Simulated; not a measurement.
# Straining NaHg2

The calculation used an electronic-structure code, DFT PBE, scalar-relativistic, plane waves, PAW. (420 eV cutoff, 9×9×12 k-mesh, Gaussian smearing of 0.10 eV, no spin polarisation)

The relaxed crystal:

```xyz
3
Lattice="5.1819 0.0000 0.0000 -2.5910 4.4877 0.0000 0.0000 0.0000 3.3148" Properties=species:S:1:pos:R:3 pbc="T T T"
Na    0.0000    0.0000    0.0000
Hg    0.0000    2.9918    1.6574
Hg    2.5910    1.4959    1.6574
```

Deformation: c alone is stretched, the rest of the cell is held and the atoms relax, all within the symmetry that the strain leaves. Energies are extrapolated to zero smearing. Stress is positive in compression, on the Cartesian axes of the cell above.

Spin–orbit coupling is left out, which can shift energies with elements as heavy as these.

Strains computed: -4.5, -3.0, -1.5, +1.5, +3.0, +4.5 %.

**Question.** At which strain does the energy stand 0.9 meV/atom over the relaxed crystal with σxx = -0.03, σyy = -0.03, σzz = -0.54 GPa?

**Answer.** +1.5 %.

Timing: 7 of the runs behind this (PBE single point; inputs of 3 atoms) took 6.1 to 7.4 s of wall time each (median 7.2 s), on one thread (processor not recorded). The program was a development build.
